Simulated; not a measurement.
**ZrO2: energy along a strain**

ZrO2, P4_2/mnm, a = 4.868 Å, c = 3.257 Å. This isn't the usual stable structure of the compound. The program: r2SCAN, PAW, 500 eV, Γ-centred 6×6×8 mesh on 6 atoms, Gaussian smearing 0.05 eV; no spin polarisation. Cell vectors (Å): 4.868 0.000 0.000; 0.000 4.868 0.000; 0.000 0.000 3.257. The cell is strained by x per cent times the pattern (0 0 0 0 0 1) in the order xx yy zz yz xz xy (engineering shears), with fractional coordinates held. y is the free energy over the start, V0 = 12.862 Å³/atom. Symmetry makes y even in x.

| x (%) | y (meV/atom) |
| --- | --- |
| -6.00 | ? |
| -3.00 | 7.40 |
| 0.00 | 0.00 |
| 1.50 | 1.85 |
| 4.50 | 16.67 |
| 5.25 | 22.72 |

Problem. Fit y = c2 x² + c4 x⁴ to the other rows, get the stiffness along the pattern, and predict the missing energy.

Solution. Least squares on the rows shown. y = 0.82091 x² + 0.00012150 x⁴. The clamped-ion stiffness p·C·p = 2 × 8.209 eV × 160.2 / 12.862 Å³ = 204 GPa, which is C66 in these axes. At x = -6.00 the fit asked for gives 29.71 meV/atom. The run gave 29.71 meV/atom, the same to the digits shown.

Cost: 6 of the runs behind this (r2SCAN single point; inputs of 6 atoms) needed 7.4 to 34 s of wall time each (median 30 s), on 1 to 2 threads of Intel Xeon Platinum 8488C (Sapphire Rapids) or Intel Xeon at 2.5 GHz (Skylake/Cascade Lake). The hosts were shared, and the program was a development build.
